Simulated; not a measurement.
**Field gradients along an isostructural series (P6_3/m)**

The numbers come from a DFT calculation (PBE, plane waves and PAW, scalar-relativistic, 420 eV cutoff). The cells come from the COD, with the atoms relaxed (PBE, cell held). Spin–orbit coupling is left out. All compounds take space group P6_3/m with the same Wyckoff sites and nearly the same cell shape, and differ in the element M (Cl, Br, I). Sites are named by their Wyckoff letter. V_zz in 10²¹ V/m².

| M | compound | source | cell edges (Å) | first shell of B on c | B on c: V_zz (η) | M on h: V_zz (η) |
| --- | --- | --- | --- | --- | --- | --- |
| Cl | BCl3 | COD, relaxed | 6.080, 6.550 | 3 Cl at 1.74 Å | ? | ? |
| Br | BBr3 | COD, relaxed | 6.430, 6.847 | 3 Br at 1.90 Å | 2.11 (0.00) | 46.6 (0.51) |
| I | BI3 | COD, relaxed | 6.991, 7.364 | 3 I at 2.12 Å | 2.00 (0.00) | 70.4 (0.49) |

Question: Estimate the values withheld for BCl3.

Answer: B on c: 2.26 (0.00); Cl on h: 21.1 (0.58).

Run times: 3 timed runs behind this (inputs of 8 atoms) took 17 to 97 s of wall time each, on 1 to 4 threads of various Arm Neoverse and Intel Xeon processors. The hosts were shared, so the times are rough. The program was a development build.
